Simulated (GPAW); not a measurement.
Crystal: SbAs.

```
CELL_PARAMETERS angstrom
2.03271 1.17359 3.71659
-2.03271 1.17359 3.71659
0.00000 -2.34718 3.71659
ATOMIC_POSITIONS crystal
As 0.77090 0.77090 0.77090
Sb 0.22910 0.22910 0.22910
```

The cell is a database's computed one.

- Program: GPAW 26.7.0
- Task: relaxation of cell and atoms
- Functional: AM05
- Potentials or basis: PAW data sets generated in the run's folder for this functional
- Cutoff: 600 eV
- Basis: pw
- k mesh: 6 × 6 × 6
- Occupations: fermi-dirac, width 0.05 eV
- Spin: no spin polarisation

At the start: pressure -1.9 GPa; volume 26.60 Å³/atom.

**Question.** How do energy, volume and symmetry change on relaxing?

**Answer.** Over 10 steps the energy falls by 10.9 meV/atom and the volume is 25.17 Å³/atom (-5.4 %); space group R3m (No. 160, to 0.05 Å).

Step by step:
```
step  energy change (eV)  largest force (eV/Å)  pressure (GPa)  volume (Å³)
   1              0.0000                0.0009           -1.90        53.20
   2             -0.0039                0.0429           -1.52        52.84
   3             -0.0123                0.1963            0.17        51.29
   4             -0.0137                0.1806            0.25        51.12
   5             -0.0201                0.0078            0.33        50.20
   6             -0.0205                0.0402            0.13        50.27
   7             -0.0210                0.0607           -0.07        50.34
   8             -0.0214                0.0584           -0.17        50.38
   9             -0.0218                0.0312           -0.14        50.37
  10             -0.0218                0.0068           -0.05        50.34
```

Final structure:
```
As Sb
1.0
     2.02312    1.16805    3.55040
    -2.02312    1.16805    3.55040
     0.00000   -2.33610    3.55040
As Sb
1 1
Cartesian
  0.0000 0.0000 8.1787
  0.0000 0.0000 2.4724
```

Caveat: the real-space grid changes only in steps as the cell moves.

The AM05 cell relaxation behind this (2 atoms in its input) needed 3.7 min of wall time on one thread of Arm Neoverse V1. The host was shared with other jobs.
